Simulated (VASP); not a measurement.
# InP (P6_3mc) in VASP: settings compared, part 2 of 2

VASP 6.6.1. The steps go on from the part before.

### 9 Equation of state, PBEsol, 24.18 Å³/atom (volume scaled by 0.94)

The input, INCAR:

```
SYSTEM = InP
PREC = Accurate
ENCUT = 520
EDIFF = 1E-7
ISMEAR = -1
SIGMA = 0.05
LREAL = .FALSE.
LASPH = .TRUE.
NELM = 60
ALGO = Normal
ISIF = 2
LWAVE = .FALSE.
LCHARG = .FALSE.
GGA = PS
NBANDS = 26
```

The input, KPOINTS:

```
Automatic mesh
0
G
  7 7 4
  0 0 0
```

The input, POSCAR:

```
InP
1.0
    4.0830232956      0.0000000000      0.0000000000
   -2.0415116477      3.5360018982      0.0000000000
    0.0000000000      0.0000000000      6.7003592563
In P
2 2
Direct
    0.3333333333      0.6666666667      0.0001962500
    0.6666666667      0.3333333333      0.5001962500
    0.3333333333      0.6666666667      0.3748047500
    0.6666666667      0.3333333333      0.8748047500
```

Potentials or basis: VASP PAW PBE potentials, release 64 (In_d, P).

The run is started by

```sh
$ cat potpaw_PBE.64/In_d/POTCAR potpaw_PBE.64/P/POTCAR > POTCAR
$ mpirun -np 1 vasp_std > vasp.out
```

Run time: 82 s. Hardware: 1 thread of Intel Xeon Platinum 8375C at 2.90GHz (Ice Lake), shared host; peak memory 0.22 GiB.

The run converged. Its results:

* Free energy: -18.2374 eV
* Pressure: 3.6 GPa
* Largest force: 0.013 eV/Å
* Band gap on the k mesh: 0.90 eV, direct

Caveat: the PAW data sets were made with another functional, which shifts forces and pressure a little; spin-orbit coupling is left out, which moves the levels of the heavy elements; an odd mesh through Γ misses points on the zone boundary, where band edges often lie.

### 10 Equation of state, PBEsol, 24.70 Å³/atom (volume scaled by 0.96)

INCAR is that of step 9.

KPOINTS is that of step 9.

The input, POSCAR:

```
InP
1.0
    4.1117779281      0.0000000000      0.0000000000
   -2.0558889640      3.5609041404      0.0000000000
    0.0000000000      0.0000000000      6.7475464396
In P
2 2
Direct
    0.3333333333      0.6666666667      0.0001962500
    0.6666666667      0.3333333333      0.5001962500
    0.3333333333      0.6666666667      0.3748047500
    0.6666666667      0.3333333333      0.8748047500
```

The run is started by

```sh
$ cat potpaw_PBE.64/In_d/POTCAR potpaw_PBE.64/P/POTCAR > POTCAR
$ mpirun -np 1 vasp_std > vasp.out
```

It took 80 s on 1 thread of Intel Xeon Platinum 8375C at 2.90GHz (Ice Lake), shared host; peak memory 0.23 GiB.

It converged, with:

- Free energy: -18.2729 eV
- Pressure: 1.9 GPa
- Largest force: 0.007 eV/Å
- Band gap on the k mesh: 0.79 eV, direct

Caveat: the PAW data sets were made with another functional, which shifts forces and pressure a little; spin-orbit coupling is left out, which moves the levels of the heavy elements.

### 11 Equation of state, PBEsol, 25.21 Å³/atom (volume scaled by 0.98)

INCAR is that of step 10.

KPOINTS is that of step 10.

The input, POSCAR:

```
InP
1.0
    4.1401359134      0.0000000000      0.0000000000
   -2.0700679567      3.5854628761      0.0000000000
    0.0000000000      0.0000000000      6.7940827132
In P
2 2
Direct
    0.3333333333      0.6666666667      0.0001962500
    0.6666666667      0.3333333333      0.5001962500
    0.3333333333      0.6666666667      0.3748047500
    0.6666666667      0.3333333333      0.8748047500
```

The run is started by

```sh
$ cat potpaw_PBE.64/In_d/POTCAR potpaw_PBE.64/P/POTCAR > POTCAR
$ mpirun -np 1 vasp_std > vasp.out
```

Run time: 94 s. Hardware: 1 thread of Intel Xeon Platinum 8375C at 2.90GHz (Ice Lake), shared host; peak memory 0.24 GiB.

It converged, with:

```
Free energy            : -18.2883 eV
Pressure               : 0.4 GPa
Band gap on the k mesh : 0.67 eV, direct
```

Caveat: the PAW data sets were made with another functional, which shifts forces and pressure a little; spin-orbit coupling is left out, which moves the levels of the heavy elements.

### 12 Equation of state, PBEsol, 26.24 Å³/atom (volume scaled by 1.02)

INCAR is that of step 11.

KPOINTS is that of step 11.

The input, POSCAR:

```
InP
1.0
    4.1957148396      0.0000000000      0.0000000000
   -2.0978574197      3.6335956381      0.0000000000
    0.0000000000      0.0000000000      6.8852893376
In P
2 2
Direct
    0.3333333333      0.6666666667      0.0001962500
    0.6666666667      0.3333333333      0.5001962500
    0.3333333333      0.6666666667      0.3748047500
    0.6666666667      0.3333333333      0.8748047500
```

Potentials or basis: VASP PAW PBE potentials, release 64 (In_d, P).

The run is started by

```sh
$ cat potpaw_PBE.64/In_d/POTCAR potpaw_PBE.64/P/POTCAR > POTCAR
$ mpirun -np 1 vasp_std > vasp.out
```

It took 98 s on 1 thread of Intel Xeon Platinum 8375C at 2.90GHz (Ice Lake), shared host; peak memory 0.24 GiB.

Results (log left out):

* Free energy: -18.2669 eV
* Pressure: -2.1 GPa
* Largest force: 0.007 eV/Å
* Band gap on the k mesh: 0.45 eV, direct

Caveat: the PAW data sets were made with another functional, which shifts forces and pressure a little; spin-orbit coupling is left out, which moves the levels of the heavy elements.

### 13 Equation of state, PBEsol, 26.76 Å³/atom (volume scaled by 1.04)

INCAR is that of step 12.

KPOINTS is that of step 12.

The input, POSCAR:

```
InP
1.0
    4.2229605046      0.0000000000      0.0000000000
   -2.1114802522      3.6571910761      0.0000000000
    0.0000000000      0.0000000000      6.9300002615
In P
2 2
Direct
    0.3333333333      0.6666666667      0.0001962500
    0.6666666667      0.3333333333      0.5001962500
    0.3333333333      0.6666666667      0.3748047500
    0.6666666667      0.3333333333      0.8748047500
```

The run is started by

```sh
$ cat potpaw_PBE.64/In_d/POTCAR potpaw_PBE.64/P/POTCAR > POTCAR
$ mpirun -np 1 vasp_std > vasp.out
```

Wall time 87 s (1 thread of Intel Xeon Platinum 8375C at 2.90GHz (Ice Lake), shared host); peak memory 0.24 GiB.

It converged, with:

| Item | Value |
| --- | --- |
| Free energy | -18.2339 eV |
| Pressure | -3.1 GPa |
| Largest force | 0.011 eV/Å |
| Band gap on the k mesh | 0.34 eV, direct |

Caveat: the PAW data sets were made with another functional, which shifts forces and pressure a little; spin-orbit coupling is left out, which moves the levels of the heavy elements.

### 14 Equation of state, PBEsol, 27.27 Å³/atom (volume scaled by 1.06)

INCAR is that of step 13.

KPOINTS is that of step 13.

The input, POSCAR:

```
InP
1.0
    4.2498590674      0.0000000000      0.0000000000
   -2.1249295336      3.6804859148      0.0000000000
    0.0000000000      0.0000000000      6.9741415806
In P
2 2
Direct
    0.3333333333      0.6666666667      0.0001962500
    0.6666666667      0.3333333333      0.5001962500
    0.3333333333      0.6666666667      0.3748047500
    0.6666666667      0.3333333333      0.8748047500
```

The run is started by

```sh
$ cat potpaw_PBE.64/In_d/POTCAR potpaw_PBE.64/P/POTCAR > POTCAR
$ mpirun -np 1 vasp_std > vasp.out
```

It took 98 s on 1 thread of Intel Xeon Platinum 8375C at 2.90GHz (Ice Lake), shared host; peak memory 0.24 GiB.

The run converged. Its results:

```
Free energy            : -18.1882 eV
Pressure               : -4.1 GPa
Largest force          : 0.014 eV/Å
Band gap on the k mesh : 0.24 eV, direct
```

Caveat: the PAW data sets were made with another functional, which shifts forces and pressure a little; spin-orbit coupling is left out, which moves the levels of the heavy elements.

### 15 Equation of state, PBEsol

Potentials or basis: VASP PAW PBE potentials, release 64 (In_d, P).

No new run: the results of the series are fitted here.

Results:

```yaml
Equilibrium_volume: 25.39 Å³/atom
Bulk_modulus_at_fixed_shape_and_positions: 66 GPa
Pressure_derivative_of_the_bulk_modulus: 4.7
```

Energy against volume, from the lowest point:
```
volume (Å³/atom)  energy (meV/atom)
          24.184              12.71
          24.699               3.84
          25.213               0.00
          25.728               0.66
          26.242               5.34
          26.757              13.60
          27.272              25.02
```

Caveat: the cell was scaled at fixed shape and fractional positions, which overstates the stiffness of a crystal with free parameters, most of all of layers and chains; the PAW data sets were made with another functional, which shifts forces and pressure a little.
